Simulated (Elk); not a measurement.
# RaF2 under changes of volume

One of the cells (21.950 Å³/atom); the others are scaled copies at fixed shape and fractional positions:

```
Ra F
1.0
     4.53268    0.00000    0.00000
     2.26634    3.92541    0.00000
     2.26634    1.30847    3.70092
Ra F
1 2
Direct
  0.00000 0.00000 0.00000
  0.75000 0.75000 0.75000
  0.25000 0.25000 0.25000
```

| Property | Result |
| --- | --- |
| Program | Elk 11.2.3 (patched build) |
| Functional | revPBE |
| Potentials or basis | APW+lo converged |
| rgkmax | 10 |
| k mesh | 5 × 5 × 5 |
| Occupations | fermi-dirac, width 0.05 eV |
| Spin | no spin polarisation |

```tsv
volume (Å³/atom)	energy over the lowest point (meV/atom)	gap on the mesh (eV)
20.659	43.36	6.51
21.089	28.32	6.44
21.519	16.80	6.36
21.950	?	?
22.380	2.93	6.21
22.810	0.00	6.13
```

**Question.** What does the run at 21.950 Å³/atom give?

**Answer.** Energy over the lowest point 8.48 meV/atom; gap on the mesh 6.28 eV.

Worked out: A Birch-Murnaghan fit of order 3 (a polynomial in V^(-2/3)) to the other rows has its minimum at 23.15 Å³/atom, just outside them, with B0 = V·E''(V) = 43 GPa and B' = 4.6. It gives 8.43 meV/atom at 21.950 Å³/atom, against the run's 8.48. A straight line through the other rows of the gap, of slope -3.85 eV per unit of ln V, gives 6.28 eV, against the run's 6.28.

Energies are extrapolated to zero smearing.

Caveats: spin-orbit coupling is left out, which moves the levels of the heavy elements; an odd mesh through Γ misses points on the zone boundary, where band edges often lie.

Run times: 6 timed runs behind this (revPBE equation of state; inputs of 3 atoms) took 28 to 34 s of wall time each (median 31 s), on 4 threads of AMD EPYC 7R13 (Zen 3). The hosts were shared with other jobs.
